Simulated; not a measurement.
# CuF₂: levels along high-symmetry lines

```yaml
crystal:
  lattice:
    - [3.30900, 0.00000, 0.00000]
    - [0.00000, 4.56900, 0.00000]
    - [-2.77045, 0.00000, 4.59082]
  atoms:
    - { symbol: Cu, position: [0.00000, 0.00000, 0.00000] }
    - { symbol: Cu, position: [0.00000, 0.50000, 0.50000] }
    - { symbol: F, position: [0.25580, 0.29680, 0.29510] }
    - { symbol: F, position: [0.74420, 0.79680, 0.20490] }
    - { symbol: F, position: [0.74420, 0.70320, 0.70490] }
    - { symbol: F, position: [0.25580, 0.20320, 0.79510] }
```

Atoms are numbered in the order listed.

The cell is COD entry 1533167, as deposited and not checked against the literature; nothing was relaxed.

Method: DFT, PBE, all-electron LAPW, scalar-relativistic.

Numerical set-up: a Γ-centred 10×6×6 k mesh, Fermi–Dirac smearing of 0.08 eV, basis error target 1 meV/atom, no spin polarisation.

Points in fractions of the reciprocal vectors of this cell: Γ (0, 0, 0), Z (0, 0.5, 0), D (0, 0.5, 0.5), B (0, 0, 0.5), A (-0.5, 0, 0.5), E (-0.5, 0.5, 0.5), C2 (-0.5, 0.5, 0). The path joins them by straight lines in the order Γ–Z–D–B–Γ–A–E–Z–C2; legs that retrace an earlier one aren't tabulated. Energies are in eV from the Fermi level.

(1) Metal or insulator at this level of theory?

(2) Tabulate bands 35 to 40, counted from the lowest band of the run, along the path.

## Answers

(1) No gap opens: metallic or semimetallic.

(2) 
```
k (1/Å)  point  band 35  band 36  band 37  band 38  band 39  band 40
   0.00      Γ    -0.85    -0.24    -0.09     0.74     3.23     8.67
   0.17           -0.88    -0.26    -0.11     0.68     3.44     8.34
   0.34           -0.93    -0.31    -0.15     0.53     4.03     7.63
   0.52           -0.71    -0.39    -0.13     0.29     4.86     6.75
   0.69      Z    -0.51    -0.51     0.03     0.03     5.80     5.80
   0.86           -0.52    -0.52     0.00     0.00     5.93     5.93
   1.03           -0.56    -0.56    -0.03    -0.03     6.29     6.29
   1.20           -0.63    -0.63    -0.04    -0.04     6.76     6.76
   1.37      D    -0.66    -0.66    -0.03    -0.03     7.06     7.06
   1.54           -0.63    -0.63    -0.04    -0.04     6.76     6.76
   1.72           -0.55    -0.55    -0.06    -0.06     6.28     6.28
   1.89           -0.50    -0.50    -0.04    -0.04     5.91     5.91
   2.06      B    -0.48    -0.48    -0.03    -0.03     5.78     5.78
   2.23           -0.68    -0.40    -0.15     0.25     4.84     6.73
   2.40           -0.91    -0.33    -0.14     0.51     4.03     7.64
   2.57           -0.88    -0.27    -0.11     0.68     3.44     8.41
   2.74      Γ    -0.85    -0.24    -0.09     0.74     3.23     8.67
   2.98           -0.88    -0.34    -0.20     0.64     3.64     9.02
   3.22           -0.87    -0.56    -0.44     0.35     4.71     9.48
   3.46           -0.74    -0.73    -0.58    -0.03     6.11     8.83
   3.70      A    -0.78    -0.78    -0.37    -0.37     7.58     7.58
   3.87           -0.88    -0.88    -0.22    -0.22     7.65     7.65
   4.04           -1.00    -1.00     0.03     0.03     7.89     7.89
   4.22           -1.02    -1.02     0.22     0.22     8.27     8.27
   4.39      E    -1.01    -1.01     0.30     0.30     8.58     8.58
   4.63           -1.02    -1.02     0.24     0.24     7.77     7.77
   4.87           -0.83    -0.83     0.12     0.12     6.80     6.80
   5.10           -0.60    -0.60     0.03     0.03     6.08     6.08
   5.34      Z    -0.51    -0.51     0.03     0.03     5.80     5.80
   5.62           -0.61    -0.61     0.04     0.04     6.14     6.14
   5.90           -0.74    -0.74     0.03     0.03     6.96     6.96
   6.17           -0.79    -0.79    -0.04    -0.04     7.79     7.79
   6.45     C2    -0.79    -0.79    -0.09    -0.09     8.09     8.09
```

Timing: the run behind this (6 atoms in its input) needed 2.7 min of wall time on 2 threads (processor not recorded). The program was a development build.
